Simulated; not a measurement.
**Orbital-resolved density of states of AgBiSe2**

```xyz
4
Lattice="2.0823 1.2022 6.5975 -2.0823 1.2022 6.5975 0.0000 -2.4045 6.5975" Properties=species:S:1:pos:R:3 pbc="T T T"
Ag    0.0000    0.0000    0.0000
Bi    0.0000    0.0000    9.8963
Se    0.0000    0.0000   14.6465
Se    0.0000    0.0000    5.1461
```

Atoms are numbered in the order listed.

The cell is COD entry 9011022, as deposited and not checked against the literature; nothing was relaxed.

No spin–orbit coupling, which matters for the heavy atoms here.

Computed with DFT, PBE, all-electron LAPW, scalar-relativistic.

Sampling and basis: a Γ-centred 7×7×7 k mesh, Fermi–Dirac smearing of 0.01 eV, basis error target 0.5 meV/atom, no spin polarisation.

States per eV for one atom of each kind, in 0.4 eV bins named by their centres, from the valence-band top, projected on a minimal set of Löwdin-orthogonalised atomic shells; orbitals are real harmonics on the Cartesian axes, equal curves share a column, and empty bins are left out, as is all above 7.3 eV, near the top of the computed bands.

Ag1 4d:

```
# E all dz2 dxz=dyz dx2-y2=dxy
-13.4 0.01 0.00 0.00 0.00
-13.0 0.02 0.00 0.01 0.00
-12.6 0.09 0.00 0.03 0.02
-10.6 0.02 0.00 0.00 0.00
-10.2 0.01 0.00 0.00 0.00
-5.4 0.17 0.01 0.07 0.01
-5.0 1.01 0.11 0.20 0.24
-4.6 3.89 0.39 0.88 0.87
-4.2 3.40 0.54 0.81 0.62
-3.8 5.63 1.14 1.19 1.06
-3.4 4.61 1.73 0.58 0.86
-3.0 2.04 0.64 0.27 0.43
-2.6 1.02 0.17 0.18 0.25
-2.2 0.67 0.12 0.11 0.16
-1.8 0.58 0.06 0.14 0.12
-1.4 0.39 0.02 0.12 0.07
-1.0 0.53 0.02 0.16 0.09
-0.6 0.45 0.02 0.13 0.09
-0.2 0.10 0.00 0.03 0.02
1.0 0.03 0.00 0.01 0.01
1.4 0.03 0.00 0.01 0.01
1.8 0.04 0.00 0.01 0.01
2.2 0.08 0.00 0.02 0.02
2.6 0.08 0.00 0.02 0.02
3.0 0.03 0.00 0.01 0.01
4.6 0.01 0.00 0.00 0.00
```

Bi2 6p:

```
# E all pz px=py
-13.8 0.04 0.00 0.02
-13.4 0.08 0.00 0.04
-13.0 0.22 0.08 0.07
-12.6 0.29 0.14 0.07
-5.4 0.33 0.16 0.08
-5.0 0.79 0.31 0.24
-4.6 0.61 0.15 0.23
-4.2 0.22 0.03 0.10
-3.8 0.17 0.03 0.07
-3.4 0.27 0.06 0.10
-3.0 0.56 0.18 0.19
-2.6 0.54 0.22 0.16
-2.2 0.50 0.20 0.15
-1.8 0.55 0.17 0.19
-1.4 0.30 0.08 0.11
-1.0 0.34 0.10 0.12
-0.6 0.20 0.06 0.07
-0.2 0.03 0.01 0.01
0.6 0.19 0.07 0.06
1.0 1.33 0.38 0.47
1.4 1.13 0.43 0.35
1.8 1.24 0.26 0.49
2.2 2.05 0.56 0.75
2.6 1.48 0.58 0.45
3.0 0.46 0.28 0.09
3.4 0.01 0.01 0.00
4.2 0.02 0.01 0.00
4.6 0.17 0.05 0.06
5.0 0.10 0.04 0.03
5.4 0.15 0.09 0.03
5.8 0.09 0.07 0.01
6.2 0.01 0.01 0.00
6.6 0.03 0.01 0.01
7.0 0.05 0.02 0.01
```

Se3 4p:

```
# E all pz px=py
-13.8 0.01 0.01 0.00
-13.4 0.02 0.01 0.00
-13.0 0.02 0.01 0.01
-12.6 0.01 0.00 0.00
-11.0 0.01 0.00 0.01
-10.6 0.13 0.02 0.05
-10.2 0.08 0.05 0.01
-9.8 0.02 0.02 0.00
-5.4 0.34 0.06 0.14
-5.0 0.93 0.31 0.31
-4.6 1.23 0.46 0.39
-4.2 0.74 0.26 0.24
-3.8 0.64 0.18 0.23
-3.4 0.50 0.15 0.18
-3.0 0.96 0.33 0.31
-2.6 0.88 0.27 0.30
-2.2 0.92 0.32 0.30
-1.8 1.13 0.37 0.38
-1.4 0.68 0.24 0.22
-1.0 1.01 0.32 0.34
-0.6 0.97 0.27 0.35
-0.2 0.22 0.07 0.07
0.6 0.03 0.02 0.00
1.0 0.28 0.16 0.06
1.4 0.30 0.15 0.07
1.8 0.33 0.10 0.11
2.2 0.67 0.24 0.22
2.6 0.60 0.22 0.19
3.0 0.20 0.06 0.07
3.4 0.01 0.00 0.00
4.2 0.04 0.02 0.01
4.6 0.26 0.07 0.10
5.0 0.16 0.03 0.06
5.4 0.18 0.04 0.07
5.8 0.10 0.01 0.04
6.2 0.01 0.01 0.00
6.6 0.03 0.01 0.01
7.0 0.04 0.02 0.01
```

Ag1 5s:

```
# E all
-13.8 0.08
-13.4 0.06
-13.0 0.11
-12.6 0.07
-10.6 0.01
-10.2 0.02
-5.4 0.08
-5.0 0.16
-4.6 0.17
-4.2 0.11
-3.8 0.08
-3.4 0.15
-3.0 0.14
-2.6 0.06
-2.2 0.04
-1.8 0.05
-1.4 0.03
-1.0 0.04
-0.6 0.02
0.6 0.05
1.0 0.28
1.4 0.22
1.8 0.05
2.2 0.08
2.6 0.06
3.0 0.02
4.2 0.14
4.6 0.82
5.0 0.49
5.4 0.52
5.8 0.26
6.2 0.04
6.6 0.05
7.0 0.07
```

Bi2 6s:

```
# E all
-13.8 0.23
-13.4 0.24
-13.0 0.23
-12.6 0.10
-11.0 0.24
-10.6 2.01
-10.2 1.04
-9.8 0.25
-5.0 0.01
-4.6 0.05
-4.2 0.09
-3.8 0.03
-3.4 0.01
-3.0 0.02
-2.6 0.03
-2.2 0.04
-1.8 0.05
-1.4 0.03
-1.0 0.06
-0.6 0.10
-0.2 0.03
1.0 0.01
2.2 0.01
4.6 0.01
```

Se3 4s:

```
# E all
-13.8 0.27
-13.4 0.39
-13.0 1.09
-12.6 2.17
-11.0 0.01
-10.6 0.18
-10.2 0.20
-9.8 0.07
-5.4 0.01
-5.0 0.01
-4.6 0.02
-4.2 0.02
-3.8 0.02
-3.4 0.03
-3.0 0.03
-2.6 0.03
-2.2 0.03
-1.8 0.04
-1.4 0.02
-1.0 0.02
-0.6 0.02
0.6 0.01
1.0 0.07
1.4 0.05
1.8 0.02
2.2 0.03
2.6 0.01
4.2 0.01
4.6 0.03
5.0 0.01
5.4 0.01
```

Time and hardware: the run behind this (4 atoms in its input) took 82 s of wall time on one thread (processor not recorded). The program was a development build.
